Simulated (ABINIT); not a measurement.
Crystal: SnAs.

```xyz
2
Lattice="0.0000 2.8405 2.8405 2.8405 0.0000 2.8405 2.8405 2.8405 0.0000" Properties=species:S:1:pos:R:3 pbc="T T T"
Sn    0.0000    0.0000    0.0000
As    2.8405    2.8405    2.8405
```

Base run:

| Quantity | Value |
| --- | --- |
| Program | ABINIT 10.8.3 (patched build) |
| Functional | BLYP |
| Potentials or basis | JTH PAW PBE v2.0 |
| Cutoff | 599 eV |
| k mesh | 8 × 8 × 8 |
| Occupations | fermi-dirac, width 0.05 eV |
| Spin | no spin polarisation |

Its results: band gap on the k mesh none (metal or under the smearing width); pressure 10.2 GPa.

**Question.** After a change of settings the same cell gave: band gap on the k mesh none (metal or under the smearing width); pressure 6.6 GPa. Which change was it?
A. functional from BLYP to SOGGA
B. functional from BLYP to WC
C. functional from BLYP to RPBE
D. functional from BLYP to WC; spin from no spin polarisation to spin-orbit coupling, no magnetisation

**Answer.** C.

Caveats: the PAW data sets were made with another functional, which shifts forces and pressure a little; spin-orbit coupling is left out, which moves the levels of the heavy elements.

Time and hardware: 9 timed runs behind this (inputs of 2 atoms) took 96 s to 9.2 min of wall time each (median 2.1 min), on one thread of Arm Neoverse V2. For example: WC band structure, 96 s; WC band structure with spin-orbit coupling, 7.7 min. This isn't a like-for-like benchmark. The hosts were shared with other jobs, which can slow a run.
